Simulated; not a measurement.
Below is a relaxed structure of Ti3AlC. It was relaxed at this level from a Materials Project cell.

All numbers below come from DFT PBE, scalar-relativistic, plane waves, PAW. Cutoff 420 eV, Γ-centred mesh, Gaussian smearing, no spin polarisation.

```xyz
5
Lattice="4.1788 0.0000 0.0000 0.0000 4.1788 0.0000 0.0000 0.0000 4.1788" Properties=species:S:1:pos:R:3 pbc="T T T"
Ti    2.0894    2.0894    0.0000
Ti    2.0894    0.0000    2.0894
Ti    0.0000    2.0894    2.0894
Al    0.0000    0.0000    0.0000
C     2.0894    2.0894    2.0894
```

The zero of energy is the elements' standard structures at the same level; no fitted shifts are applied.

Question: What space group does it have?

Answer: Pm-3m (No. 221), the antiperovskite type. Conventional cell: a = 4.179 Å. Ti is surrounded by 2 C at 2.09 Å, 4 Al at 2.95 Å and 8 Ti at 2.95 Å; Al has 12 Ti at 2.95 Å; around C lie 6 Ti at 2.09 Å.

Question: What is its formation energy per atom?

Answer: −0.60 eV/atom. Whether it is stable depends on the other phases of the system, which aren't compared here.

Question: Is it a metal?

Answer: Yes, bands cross the Fermi level on the 10×10×10 mesh.

The last run used a 10×10×10 mesh for its 5-atom cell and Gaussian smearing of 0.10 eV. The reference form of C is held partly by dispersion forces, which this level lacks. A later test with randomly moved atoms came back to the same energy, though modes that don't fit the test's cell weren't probed.

Wall-clock times with 5 atoms in the input, where recorded: PBE single point (2 runs), 1.4 to 5.6 s each; PBE cell relaxation, 27 s. They ran on one thread of Arm Neoverse V2. Launch command: `dft run input.yaml --threads 1 --pin off --max-ram 2560MiB --backend cpu --events-out ev --progress --plain --runs-dir out`. Each time covers all that its run computed. The hosts were shared with other jobs. The program was a development build.
